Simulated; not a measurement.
# YRh: pressure and energy less free atoms against volume per atom

All results are calculated. Periodic Kohn-Sham DFT of a crystal at fixed atoms; pressure and stress are positive in compression; the energy is the free energy less that of spherical unpolarised free atoms; site moments are those in the method's own spheres, positive along +z.

Cell of the first row (space group Pm-3m, No. 221):
```
YRh
1.0
      3.3374     0.0000     0.0000
      0.0000     3.3374     0.0000
      0.0000     0.0000     3.3374
Y Rh
1 1
Direct
  0.50000 0.50000 0.50000
  0.00000 0.00000 0.00000
```

Settings of every row: method all-electron LAPW; functional PBEsol; relativity scalar; k mesh 11x11x11; filling fermi-dirac; smearing width 0.05 eV; basis error target 1 meV/atom; nucleus gaussian.

Atom start moment: 0 on all atoms.

| row | volume per atom (Å³) | pressure (GPa) | energy less free atoms (eV/atom) |
| --- | --- | --- | --- |
| 1 | 18.587 | 5.427 | -7.3482 |
| 2 | 18.983 | 2.508 | -7.3579 |
| 3 | 19.378 | -0.109 | -7.3608 |
| 4 | 19.576 | -1.314 | -7.3599 |
| 5 | 19.774 | -2.455 | -7.3576 |
| 6 | 19.971 | -3.535 | -7.3539 |
| 7 | 20.169 | -4.559 | -7.3489 |
| 8 | 20.565 | ? | ? |
| 9 | 20.96 | -8.137 | -7.3172 |

Question: what pressure and energy less free atoms should row 8 give?

Worked fit of pressure. Take u = (V_r/V)^(2/3) − 1 with V_r = 19.675 Å³ an atom, which is twice the finite (Eulerian) strain; such expansions in the strain, on which the Birch-Murnaghan equation of state is built, carry the rest volume and the bulk modulus. The shown rows have u = 0.03865, 0.02416, 0.01019, 0.00337, -0.00334, -0.00991, -0.0164, -0.0413. Least squares give pressure = −1.8931 + 170.319 × u + 479.05 × u² + 380 × u³ GPa; a parabola predicts inner rows, each left out in turn, worse (root mean square 0.0061 against 0.0017 GPa). The rows lie off it by 0.000, 0.001, -0.002, 0.000, 0.002, -0.001, 0.000, 0.000. The pressure vanishes at u = 0.0108, or V = 19.36 Å³ an atom, and there the bulk modulus at fixed shape and fractions is B = −V dP/dV = (2/3)(1 + u) dP/du = 122 GPa. The withheld row has u = -0.02906, so the fit gives −1.8931 + 170.319 × (-0.02906) + 479.05 × (-0.02906)² + 380 × (-0.02906)³ = -6.447 GPa.

The calculation gave -6.446 GPa. The fit lies 0.001 GPa (0.0074 % of the column's range) below it, one unit of the last digit.

Worked fit of energy less free atoms. Take u = (V_r/V)^(2/3) − 1 with V_r = 19.675 Å³ an atom, which is twice the finite (Eulerian) strain; such expansions in the strain, on which the Birch-Murnaghan equation of state is built, carry the rest volume and the bulk modulus. The shown rows have u = 0.03865, 0.02416, 0.01019, 0.00337, -0.00334, -0.00991, -0.0164, -0.0413. Least squares give energy less free atoms = −7.35893 − 0.3476 × u + 16.113 × u² + 1.6 × u³ eV/atom; a parabola predicts inner rows, each left out in turn, worse (root mean square 2.7e-05 against 1.2e-05 eV/atom). All shown rows lie on it to the printed digit. Its lowest point lies at u = 0.0108, or V = 19.36 Å³ an atom, and the curvature there gives the bulk modulus at fixed shape and fractions, B = (4/9)(1 + u)² E″(u)/V = 121 GPa. The withheld row has u = -0.02906, so the fit gives −7.35893 − 0.3476 × (-0.02906) + 16.113 × (-0.02906)² + 1.6 × (-0.02906)³ = -7.3353 eV/atom.

The calculation gave -7.3353 eV/atom. The fit meets it to the printed digit.

Cost: 9 timed runs behind this (inputs of 2 atoms) took 16 to 18 s of wall time each (median 17 s), on one thread of Arm Neoverse V2 or Intel Xeon 6975P-C (Granite Rapids). Launch command: `dft run input.yaml --threads 1 --pin off --max-ram 3072MiB --backend cpu --events-out ev --progress --plain --runs-dir out`. The hosts were shared with other jobs. The program was a development build.
